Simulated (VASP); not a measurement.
Crystal: Nb2N.

```
Nb N
1.0
     3.15742    0.00000    0.00000
    -1.57871    2.73441    0.00000
     0.00000    0.00000    4.85669
Nb N
2 1
Direct
  0.33333 0.66667 0.74758
  0.66667 0.33333 0.25242
  0.00000 0.00000 0.50000
```

The cell comes from a database or a generator and needn't be the stable form of this composition.

| Item | Value |
| --- | --- |
| Program | VASP 6.6.1 |
| Task | relaxation of cell and atoms |
| Functional | RPBE |
| Dispersion | D4 |
| Potentials or basis | VASP PAW PBE potentials, release 64 (Nb_sv, N) |
| Cutoff | 600 eV |
| k mesh | 10 × 10 × 6 |
| Occupations | fermi-dirac, width 0.05 eV |
| Spin | no spin polarisation |

At the start: pressure -8.0 GPa; volume 13.98 Å³/atom.

Question: How do energy, volume and symmetry change on relaxing?

Answer: Over 9 steps the energy falls by 11.9 meV/atom and the volume is 13.52 Å³/atom (-3.3 %); space group P-3m1 (No. 164, to 0.05 Å).

Step by step:
```tsv
step	energy change (eV)	largest force (eV/Å)	pressure (GPa)	volume (Å³)
1	0.0000	0.2334	-8.04	41.93
2	0.1508	1.0040	21.94	37.82
3	-0.0353	0.0819	-0.30	40.63
4	-0.0353	0.0907	-0.10	40.60
5	-0.0353	0.0978	0.08	40.57
6	-0.0357	0.0041	0.15	40.53
7	-0.0357	0.0050	0.16	40.53
8	-0.0356	0.0123	-0.29	40.59
9	-0.0357	0.0028	-0.03	40.55
```

Final structure:
```
Nb N
1.0
     3.12089    0.00000    0.00000
    -1.56044    2.70277    0.00000
     0.00000    0.00000    4.80775
Nb N
2 1
Direct
  0.33333 0.66667 0.74771
  0.66667 0.33333 0.25229
  0.00000 0.00000 0.50000
```

Caveat: the PAW data sets were made with another functional, which shifts forces and pressure a little; pairwise dispersion overbinds metals, which lowers pressure and volume.

Time and hardware: the RPBE+D4 cell relaxation behind this (3 atoms in its input) took 12 min of wall time on one MPI rank of Intel Xeon Platinum 8488C (Sapphire Rapids). The command was `mpirun -np 1 vasp_std > vasp.out`. The host was shared with other jobs, which can slow a run.
